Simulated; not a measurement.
# TiAs: single point with PBEsol

TiAs:

```
As Ti
1.0
     3.68019    0.00000    0.00000
    -1.84009    3.18714    0.00000
     0.00000    0.00000    6.02367
As Ti
2 2
Direct
  0.33333 0.66667 0.25000
  0.66667 0.33333 0.75000
  0.00000 0.00000 0.00000
  0.00000 0.00000 0.50000
```

The cell is a database's computed one.

```
Program             : unnamed code
Task                : single point
Functional          : PBEsol
Potentials or basis : all-electron LAPW, scalar-relativistic
Cutoff              : 244 eV (chosen from the basis error)
Basis error allowed : 0.002 eV/atom
k mesh              : 8 × 8 × 5
Occupations         : gaussian, width 0.02 eV
Spin                : no spin polarisation
```

The pressure is -3.6 GPa. The band gap on the k mesh is none (metal or under the smearing width).

Stress tensor (GPa, compression positive):
```
-4.09  0.00  0.00
 0.00 -4.09  0.00
 0.00  0.00 -2.52
```

Levels at points of the mesh, in eV from the Fermi level:
```csv
k point,band 33,band 34,band 35,band 36,band 37,band 38
"(0.00, 0.00, 0.00)",-0.23,-0.23,-0.07,-0.07,0.78,0.82
"(0.00, -0.50, 0.00)",-2.92,-1.55,-1.44,0.56,1.03,1.06
```

It took 11 s on 2 threads of Arm Neoverse V2 (shared host), peak memory 0.41 GiB.
